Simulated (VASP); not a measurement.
# AgI (F-43m) in VASP: notebook, part 2 of 2

VASP 6.6.1.

## Step 3: Single point, HSE(alpha, omega)

POSCAR reads:

```
AgI
1.0
    0.0000000000      3.2365000000      3.2365000000
    3.2365000000      0.0000000000      3.2365000000
    3.2365000000      3.2365000000      0.0000000000
I Ag
1 1
Direct
    0.7500000000      0.7500000000      0.7500000000
    0.0000000000      0.0000000000      0.0000000000
```

INCAR.step1 reads:

```
PREC = Accurate
ENCUT = 520
EDIFF = 1E-5
ISMEAR = -1
SIGMA = 0.05
LREAL = F
LASPH = T
NELM = 80
ALGO = Normal
ISIF = 2
LWAVE = T
LCHARG = F
GGA = PE
```

INCAR.step2 reads:

```
PREC = Accurate
ENCUT = 520
EDIFF = 1E-7
ISMEAR = -1
SIGMA = 0.05
LREAL = F
LASPH = T
NELM = 80
ALGO = Normal
ISIF = 2
LWAVE = F
LCHARG = F
GGA = PE
LHFCALC = T
HFSCREEN = 0.2
AEXX = 0.3
PRECFOCK = Fast
ISTART = 1
```

KPOINTS reads:

```
regular mesh
0
Gamma
  4 4 4
```

Potentials or basis: VASP PAW PBE potentials, release 64 (I, Ag).

Launch:

```bash
> cat potpaw_PBE.64/I/POTCAR potpaw_PBE.64/Ag/POTCAR > POTCAR
> cp INCAR.step1 INCAR
> mpirun -np 1 vasp_std > vasp.out
> cp INCAR.step2 INCAR
> mpirun -np 1 vasp_std > vasp.out
```

OUTCAR:

```text
PREC = Accurate
   ENCUT = 520
   EDIFF = 1E-7
   ISMEAR = -1
   LREAL = F
   LASPH = T
   NELM = 80
   ISIF = 2
   GGA = PE
   LHFCALC = T
   HFSCREEN = 0.2
   AEXX = 0.3
   PRECFOCK = Fast
   ISTART = 1

 ion  position               nearest neighbor table
   1  0.750  0.750  0.750-   2 2.80   2 2.80   2 2.80   2 2.80
   2  0.000  0.000  0.000-   1 2.80   1 2.80   1 2.80   1 2.80

  LATTYP: Found a face centered cubic cell.
 ALAT       =     6.4730000000

  Lattice vectors:

 A1 = (   0.0000000000,   3.2365000000,   3.2365000000)
 A2 = (   3.2365000000,   0.0000000000,   3.2365000000)
 A3 = (   3.2365000000,   3.2365000000,   0.0000000000)

Analysis of symmetry for initial positions (statically):
=====================================================================
 Subroutine PRICEL returns:
 Original cell was already a primitive cell.

 Routine SETGRP: Setting up the symmetry group for a
 face centered cubic supercell.

 Subroutine GETGRP returns: Found 24 space group operations
 (whereof 24 operations were pure point group operations)
 out of a pool of 48 trial point group operations.

The static configuration has the point symmetry T_d .

Analysis of symmetry for dynamics (positions and initial velocities):
=====================================================================
 Subroutine PRICEL returns:
 Original cell was already a primitive cell.

 Routine SETGRP: Setting up the symmetry group for a
 face centered cubic supercell.

 Subroutine GETGRP returns: Found 24 space group operations
 (whereof 24 operations were pure point group operations)
 out of a pool of 48 trial point group operations.

The dynamic configuration has the point symmetry T_d .

 Subroutine INISYM returns: Found 24 space group operations
 (whereof 24 operations are pure point group operations),
 and found     1 'primitive' translations

[... 111 lines left out ...]
   HFSCREENC=   0.2000 screening length for correlation (either q_TF or 0.3 A-1)
   ENCUTFOCK=  -1.0 apply spherical cutoff to Coloumb kernel
   IVDW    =     0    specifies the selected vdW correction
   LEPSILON=     F    determine dielectric tensor
   LRPA    =     F    only Hartree local field effects (RPA)
 non-spin polarized calculation
  energy-cutoff  :      520.00
  volume of cell :       67.80
 maximum number of plane-waves:      1850
 NGX is ok and might be reduce to    36
  NGX = 20; NGY = 20; NGZ = 20

 number of electron      17.9999998 magnetization

 Free energy of the ion-electron system (eV)
  ---------------------------------------------------
  ext. energy  EPLUGINS =         0.00000000
  ---------------------------------------------------
  free energy    TOTEN  =        -5.92996293 eV

  energy without entropy =       -5.92996293  energy(sigma->0) =       -5.92996293

 E-fermi :   3.4276     XC(G=0):  -6.7535

 val. band max:        2.3407264311   @ k =   0.0000   0.0000   0.0000
 cond. band min:       5.0715431612   @ k =   0.0000   0.0000   0.0000
 fundamental gap:      2.7308167301
 Fermi energy:         3.4276208367

 k-point     1 :       0.0000    0.0000    0.0000
  band No.  band energies     occupation
      1     -11.6051      2.00000
      2      -2.6681      2.00000
      3      -2.6681      2.00000
      4      -2.6681      2.00000
      5      -1.5770      2.00000
      6      -1.5770      2.00000
      7       2.3407      2.00000
      8       2.3407      2.00000
      9       2.3407      2.00000
     10       5.0715      0.00000
     11       9.5091      0.00000
     12       9.5091      0.00000
     13       9.5091      0.00000
[... 98 lines left out ...]
  band No.  band energies     occupation
      1     -11.1498      2.00000
      2      -2.4869      2.00000
      3      -2.1341      2.00000
      4      -1.9894      2.00000
      5      -1.6491      2.00000
      6      -1.2444      2.00000
      7      -1.0791      2.00000
      8       0.0288      2.00000
      9       0.4235      2.00000
     10       8.7711      0.00000
     11       8.7905      0.00000
     12      10.2284      0.00000
     13      10.6996      0.00000

------------------------ aborting loop because EDIFF is reached ----------------------------------------

  FORCE on cell =-STRESS in cart. coord.  units (eV):
  Direction    XX          YY          ZZ          XY          YZ          ZX
  --------------------------------------------------------------------------------------
  -------------------------------------------------------------------------------------
  Total        0.8734048      0.8734048      0.8734048     -0.0000000      0.0000000      0.0000000
  in kB       20.6380813     20.6380813     20.6380813     -0.0000000      0.0000000      0.0000000
  external PRESSURE =      20.6380813 kB  Pullay stress =       0.0000000 kB

 VOLUME and BASIS-vectors are now :
 -----------------------------------------------------------------------------
  energy-cutoff  :      520.00
  volume of cell :       67.80
      direct lattice vectors                 reciprocal lattice vectors
     0.000000000  3.236500000  3.236500000    -0.154487873  0.154487873  0.154487873
     3.236500000  0.000000000  3.236500000     0.154487873 -0.154487873  0.154487873
     3.236500000  3.236500000  0.000000000     0.154487873  0.154487873 -0.154487873

 POSITION                                       TOTAL-FORCE (eV/Angst)
 -----------------------------------------------------------------------------------
      4.85475      4.85475      4.85475        -0.000000     -0.000000     -0.000000
      0.00000      0.00000      0.00000         0.000000      0.000000      0.000000
 -----------------------------------------------------------------------------------
    total drift:                               -0.000001      0.000005      0.000015

  FREE ENERGIE OF THE ION-ELECTRON SYSTEM (eV)
  ---------------------------------------------------
  free  energy   TOTEN  =        -5.9299629309 eV

  energy  without entropy=       -5.9299629308  energy(sigma->0) =       -5.92996293
```

OSZICAR.step1:

```text
N       E                     dE             d eps       ncg     rms          rms(c)
DAV:   1     0.968262230012E+02    0.96826E+02   -0.80750E+03   216   0.119E+03
DAV:   2    -0.747890658803E+00   -0.97574E+02   -0.92360E+02   233   0.220E+02
DAV:   3    -0.477439967091E+01   -0.40265E+01   -0.40133E+01   253   0.488E+01
DAV:   4    -0.483297422594E+01   -0.58575E-01   -0.58571E-01   292   0.596E+00
DAV:   5    -0.483313182926E+01   -0.15760E-03   -0.15760E-03   238   0.301E-01    0.528E+00
DAV:   6    -0.474150000472E+01    0.91632E-01   -0.32618E-01   208   0.860E+00    0.398E+00
DAV:   7    -0.474096065315E+01    0.53935E-03   -0.55776E-02   213   0.160E+00    0.172E+00
DAV:   8    -0.474113757681E+01   -0.17692E-03   -0.30838E-03   218   0.612E-01    0.296E-01
DAV:   9    -0.474134634023E+01   -0.20876E-03   -0.57887E-04   228   0.323E-01    0.596E-02
DAV:  10    -0.474139312264E+01   -0.46782E-04   -0.34692E-05   210   0.658E-02    0.233E-02
DAV:  11    -0.474143479850E+01   -0.41676E-04   -0.67197E-05   213   0.685E-02    0.186E-02
DAV:  12    -0.474143370189E+01    0.10966E-05   -0.30514E-06   154   0.225E-02
   1 F= -.47414337E+01 E0= -.47414336E+01  d E =-.120154E-06
```

It took 3.6 min on 1 thread of Intel Xeon Platinum 8488C (Sapphire Rapids), shared host; peak memory 0.31 GiB.

Results:

```yaml
Free_energy: -5.9300 eV
Pressure: 2.1 GPa
Band_gap_on_the_k_mesh: 2.73 eV, direct
```

Levels at points of the mesh, in eV from the valence-band top:
| k point | band 7 | band 8 | band 9 | band 10 | band 11 | band 12 |
| --- | --- | --- | --- | --- | --- | --- |
| (0.00, 0.00, 0.00) | 0.00 | 0.00 | 0.00 | 2.73 | 7.17 | 7.17 |
| (0.50, 0.00, 0.00) | -3.76 | -0.79 | -0.79 | 4.18 | 7.63 | 7.63 |
| (0.50, 0.50, 0.00) | -3.07 | -1.98 | -1.98 | 4.78 | 5.25 | 10.13 |

Caveat: the k mesh is coarse (spacing up to 0.42 Å⁻¹), so the values aren't converged, least of all with exact exchange; the PAW data sets were made with another functional, which shifts forces and pressure a little; spin-orbit coupling is left out, which moves the levels of the heavy elements.

## Step 4: Single point, HSE(alpha, omega)

POSCAR is that of step 3.

INCAR.step1 is that of step 3.

Changes to INCAR.step2 since step 3:

```diff
@@ -15,3 +15,3 @@
 HFSCREEN = 0.2
-AEXX = 0.3
+AEXX = 0.4
 PRECFOCK = Fast
```

KPOINTS is that of step 3.

Launch:

```bash
> cat potpaw_PBE.64/I/POTCAR potpaw_PBE.64/Ag/POTCAR > POTCAR
> cp INCAR.step1 INCAR
> mpirun -np 1 vasp_std > vasp.out
> cp INCAR.step2 INCAR
> mpirun -np 1 vasp_std > vasp.out
```

Wall time 4.8 min (1 thread of Intel Xeon Platinum 8488C (Sapphire Rapids), shared host); peak memory 0.31 GiB.

The run converged. Its results:

| Quantity | Value |
| --- | --- |
| Free energy | -6.3793 eV |
| Pressure | 2.0 GPa |
| Band gap on the k mesh | 3.21 eV, direct |

Levels at points of the mesh, in eV from the valence-band top:
```tsv
k point	band 6	band 7	band 8	band 9	band 10	band 11	band 12	band 13
(0.00, 0.00, 0.00)	-4.19	0.00	0.00	0.00	3.21	7.66	7.66	7.66
(0.50, 0.00, 0.00)	-4.16	-4.03	-0.81	-0.81	4.68	8.11	8.11	9.14
(0.50, 0.50, 0.00)	-4.03	-3.19	-2.02	-2.02	5.18	5.73	10.67	12.06
```

Caveat: the k mesh is coarse (spacing up to 0.42 Å⁻¹), so the values aren't converged, least of all with exact exchange; the PAW data sets were made with another functional, which shifts forces and pressure a little; spin-orbit coupling is left out, which moves the levels of the heavy elements.

## Step 5: Single point, HSE(alpha, omega)

POSCAR is that of step 4.

INCAR.step1 is that of step 4.

Changes to INCAR.step2 since step 4:

```diff
@@ -15,3 +15,3 @@
 HFSCREEN = 0.2
-AEXX = 0.4
+AEXX = 0.5
 PRECFOCK = Fast
```

KPOINTS is that of step 4.

Potentials or basis: VASP PAW PBE potentials, release 64 (I, Ag).

Launch:

```bash
> cat potpaw_PBE.64/I/POTCAR potpaw_PBE.64/Ag/POTCAR > POTCAR
> cp INCAR.step1 INCAR
> mpirun -np 1 vasp_std > vasp.out
> cp INCAR.step2 INCAR
> mpirun -np 1 vasp_std > vasp.out
```

OUTCAR:

```text
PREC = Accurate
   ENCUT = 520
   EDIFF = 1E-7
   ISMEAR = -1
   LREAL = F
   LASPH = T
   NELM = 80
   ISIF = 2
   GGA = PE
   LHFCALC = T
   HFSCREEN = 0.2
   AEXX = 0.5
   PRECFOCK = Fast
   ISTART = 1

 ion  position               nearest neighbor table
   1  0.750  0.750  0.750-   2 2.80   2 2.80   2 2.80   2 2.80
   2  0.000  0.000  0.000-   1 2.80   1 2.80   1 2.80   1 2.80

  LATTYP: Found a face centered cubic cell.
[... 307 lines left out ...]
     13      10.9494      0.00000

------------------------ aborting loop because EDIFF is reached ----------------------------------------

  FORCE on cell =-STRESS in cart. coord.  units (eV):
  Direction    XX          YY          ZZ          XY          YZ          ZX
  --------------------------------------------------------------------------------------
  -------------------------------------------------------------------------------------
  Total        0.8317948      0.8317948      0.8317948      0.0000000      0.0000000     -0.0000000
  in kB       19.6548610     19.6548610     19.6548610      0.0000000      0.0000000     -0.0000000
  external PRESSURE =      19.6548610 kB  Pullay stress =       0.0000000 kB

 VOLUME and BASIS-vectors are now :
 -----------------------------------------------------------------------------
  energy-cutoff  :      520.00
  volume of cell :       67.80
      direct lattice vectors                 reciprocal lattice vectors
     0.000000000  3.236500000  3.236500000    -0.154487873  0.154487873  0.154487873
     3.236500000  0.000000000  3.236500000     0.154487873 -0.154487873  0.154487873
     3.236500000  3.236500000  0.000000000     0.154487873  0.154487873 -0.154487873

 POSITION                                       TOTAL-FORCE (eV/Angst)
 -----------------------------------------------------------------------------------
      4.85475      4.85475      4.85475         0.000000     -0.000000     -0.000000
      0.00000      0.00000      0.00000        -0.000000      0.000000      0.000000
 -----------------------------------------------------------------------------------
    total drift:                                0.000001      0.000010      0.000039

  FREE ENERGIE OF THE ION-ELECTRON SYSTEM (eV)
  ---------------------------------------------------
  free  energy   TOTEN  =        -6.8538362710 eV

  energy  without entropy=       -6.8538362710  energy(sigma->0) =       -6.85383627
```

OUTCAR.step1:

```text
PREC = Accurate
   ENCUT = 520
   EDIFF = 1E-5
   ISMEAR = -1
   LREAL = F
[... 332 lines left out ...]
      4.85475      4.85475      4.85475         0.000000      0.000000      0.000000
      0.00000      0.00000      0.00000        -0.000000      0.000000     -0.000000
 -----------------------------------------------------------------------------------
    total drift:                               -0.000000     -0.000000     -0.000000

  FREE ENERGIE OF THE ION-ELECTRON SYSTEM (eV)
  ---------------------------------------------------
  free  energy   TOTEN  =        -4.7414337019 eV

  energy  without entropy=       -4.7414335817  energy(sigma->0) =       -4.74143364
```

Wall time 3.3 min (1 thread of Intel Xeon Platinum 8488C (Sapphire Rapids), shared host); peak memory 0.3 GiB.

Results:

```yaml
Free_energy: -6.8538 eV
Pressure: 2.0 GPa
Band_gap_on_the_k_mesh: 3.70 eV, direct
```

Caveat: the k mesh is coarse (spacing up to 0.42 Å⁻¹), so the values aren't converged, least of all with exact exchange; the PAW data sets were made with another functional, which shifts forces and pressure a little; spin-orbit coupling is left out, which moves the levels of the heavy elements.

## Step 6: For comparison

An earlier run on the cell as given: functional PBEsol; potentials or basis VASP PAW PBE potentials, release 64 (I, Ag); cutoff 520 eV; k mesh 7 × 7 × 7; occupations fermi-dirac, width 0.05 eV; no spin polarisation.

- Pressure: -0.4 GPa
- Band gap on the k mesh: 1.20 eV, direct

## Step 7: Summary

```tsv
level	k mesh	share of exact exchange	grid for exact exchange (PRECFOCK)	ladder	mesh quality	gap on the mesh (eV)	pressure (GPa)
HSE(alpha, omega)	4 × 4 × 4	0.25	Fast	-	coarse	2.49	2.1
HSE(alpha, omega)	4 × 4 × 4	0.3	Fast	-	coarse	2.73	2.1
HSE(alpha, omega)	4 × 4 × 4	0.4	Fast	-	coarse	3.21	2.0
HSE(alpha, omega)	4 × 4 × 4	0.5	Fast	-	coarse	3.70	2.0
PBEsol	7 × 7 × 7	-	-	free	not flagged	1.20	-0.4
```

Alike in all rows: task single point; potentials or basis VASP PAW PBE potentials, release 64 (I, Ag); no spin polarisation; cell as given; cutoff (eV) 520; smearing fermi-dirac 0.05 eV.

Caveats: some runs use coarse meshes; the PAW data sets were made with another functional, which shifts forces and pressure a little; spin-orbit coupling is left out, which moves the levels of the heavy elements.

Absolute energies hang on the potentials; compare differences alone.
